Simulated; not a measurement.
**YbSi2: projected density of states with PBEsol+U**

Crystal: YbSi2.

```
Yb Si
1.0
     3.77100    0.00000    0.00000
    -1.88550    3.26578    0.00000
     0.00000    0.00000    4.09800
Yb Si
1 2
Direct
  0.00000 0.00000 0.00000
  0.66667 0.33333 0.50000
  0.33333 0.66667 0.50000
```

```
Program             : unnamed code
Task                : projected density of states
Functional          : PBEsol
Potentials or basis : built-in PAW
Cutoff              : 420 eV (not typed: the program's choice for these potentials)
k mesh              : 8 × 8 × 7
Occupations         : fermi-dirac, width 0.05 eV
Spin                : collinear spin, ferromagnetic start
Starting moments    : [1.0, 0.0, 0.0] μB
Hubbard terms       : Yb f U = 2 eV
Hubbard projectors  : ortho-atomic (the default)
Double counting     : fll (the default)
```

```json
{
  "Pressure": "12.1 GPa",
  "Band gap on the k mesh": "none (metal or under the smearing width)",
  "Net moment": "0.00 μB per cell",
  "Absolute moment": "0.00 μB per cell",
  "Density of states at the Fermi level": "0.89 states/eV per cell"
}
```

Stress tensor (GPa, compression positive):
```
19.34  0.00  0.00
 0.00 19.34  0.00
 0.00  0.00 -2.24
```

Levels at points of the mesh, in eV from the Fermi level:
Spin up:
| k point | band 14 | band 15 | band 16 | band 17 | band 18 | band 19 |
| --- | --- | --- | --- | --- | --- | --- |
| (0.00, 0.00, 0.00) | -1.10 | -0.92 | -0.88 | 1.06 | 1.65 | 1.65 |
| (0.00, -0.50, 0.00) | -1.02 | -0.95 | -0.89 | 0.99 | 2.38 | 2.72 |
Spin down:
```tsv
k point	band 14	band 15	band 16	band 17	band 18	band 19
(0.00, 0.00, 0.00)	-1.10	-0.92	-0.88	1.06	1.65	1.65
(0.00, -0.50, 0.00)	-1.02	-0.95	-0.89	0.99	2.38	2.72
```

States per cell in windows of 1 eV (zero at the Fermi level; states under -8 eV left out):
```
from (eV)    up  down  Yb 4f down  Yb 4f up  Si 3p up  Si 3p down  Yb 5d up  Yb 5d down
     -8.0  0.21  0.21        0.00      0.00      0.11        0.11      0.03        0.03
     -7.0  0.27  0.27        0.00      0.00      0.17        0.17      0.03        0.03
     -6.0  0.53  0.53        0.01      0.01      0.40        0.40      0.05        0.05
     -5.0  0.66  0.66        0.01      0.01      0.52        0.52      0.07        0.07
     -4.0  0.77  0.77        0.02      0.02      0.59        0.59      0.12        0.12
     -3.0  0.40  0.40        0.02      0.02      0.22        0.22      0.14        0.14
     -2.0  6.25  6.25        5.69      5.69      0.22        0.22      0.25        0.25
     -1.0  1.50  1.50        1.13      1.13      0.14        0.14      0.18        0.18
      0.0  0.72  0.72        0.07      0.07      0.27        0.27      0.20        0.20
      1.0  0.62  0.62        0.02      0.02      0.20        0.20      0.18        0.18
      2.0  0.97  0.97        0.01      0.01      0.19        0.19      0.41        0.41
      3.0  0.98  0.98        0.00      0.00      0.17        0.17      0.44        0.44
      4.0  1.08  1.08        0.00      0.00      0.20        0.20      0.50        0.50
      5.0  1.04  1.04        0.00      0.00      0.21        0.21      0.50        0.50
      6.0  1.14  1.14        0.00      0.00      0.21        0.21      0.57        0.57
      7.0  0.42  0.42        0.00      0.00      0.08        0.08      0.13        0.13
```

Eigenvalues of the final occupation matrices:
```
  site  spin  trace                         eigenvalues
site 1     1   6.87  0.97 0.97 0.98 0.99 0.99 0.99 0.99
site 1     2   6.87  0.97 0.97 0.98 0.99 0.99 0.99 0.99
```

Wall time 2.2 min on 2 threads of Intel(R) Xeon(R) Processor @ 2.50GHz (Skylake/Cascade Lake), with other jobs on the host, peak memory 0.49 GiB.

Caveat: the magnetic or orbital state may not be the lowest; spin-orbit coupling is left out, which moves the levels of the heavy elements; the PAW data sets come from PBE, with cores solved anew for the run's functional, which leaves a small shift of forces and pressure. The state reached can hang on the start; a lower one may exist.
